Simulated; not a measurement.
# Te₂Pd: frozen-core PAW against all-electron methods

```
Te Pd
1.0
     4.07009    0.00000    0.00000
    -2.03504    3.52480    0.00000
     0.00000    0.00000    5.23308
Te Pd
2 1
Direct
  0.33333 0.66667 0.26109
  0.66667 0.33333 0.73891
  0.00000 0.00000 0.00000
```

Atom numbers follow the list: Te1, Te2, Pd3.

Structure from Materials Project entry mp-782 (possibly hypothetical), not relaxed further.

Spin polarisation is left out, and whether a magnetic state lies lower isn't shown here.

No spin–orbit coupling, which matters for the heavy atoms here.

Methods: DFT, PBE, PAW with the program's default frozen-core files, scalar-relativistic; DFT, PBE, all-electron LAPW, scalar-relativistic.

For PAW: a Γ-centred 12×12×8 k mesh, Fermi–Dirac smearing of 0.05 eV, cutoff 420 eV, no spin polarisation. LAPW targets a basis error of 1 meV/atom. The runs share mesh, smearing and spin set-up. Plane-wave (PAW) pressures include the program's estimate of the Pulay term.

Stress and pressure are positive in compression.

Levels count from the Fermi level.

PAW results:

```json
{"quantity": "pressure (GPa)", "PAW": "1.31"}
{"quantity": "stress xx (GPa)", "PAW": "1.58"}
{"quantity": "stress zz (GPa)", "PAW": "0.78"}
{"quantity": "force on Te1, z (eV/Å)", "PAW": "0.135"}
{"quantity": "highest filled level at Γ (eV)", "PAW": "-0.070"}
{"quantity": "lowest empty level at Γ (eV)", "PAW": "0.732"}
{"quantity": "highest filled level at A (eV)", "PAW": "-0.821"}
{"quantity": "lowest empty level at A (eV)", "PAW": "1.827"}
{"quantity": "highest filled level at K (eV)", "PAW": "-0.421"}
{"quantity": "lowest empty level at K (eV)", "PAW": "3.705"}
```

What does all-electron LAPW give for the same quantities?


```
                      quantity    LAPW
                pressure (GPa)    1.31
               stress xx (GPa)    1.58
               stress zz (GPa)    0.78
        force on Te1, z (eV/Å)   0.133
highest filled level at Γ (eV)  -0.070
  lowest empty level at Γ (eV)   0.732
highest filled level at A (eV)  -0.822
  lowest empty level at A (eV)   1.827
highest filled level at K (eV)  -0.421
  lowest empty level at K (eV)   3.707
```

Timing: of two timed runs behind this (inputs of 3 atoms), the shorter needed 38 s of wall time and the longer 1.7 min, on one thread (processor not recorded). Launch command: `dft run input.yaml --threads 1 --pin off --max-ram 3072MiB --backend cpu --events-out ev --progress --plain --runs-dir out`. The program was a development build.
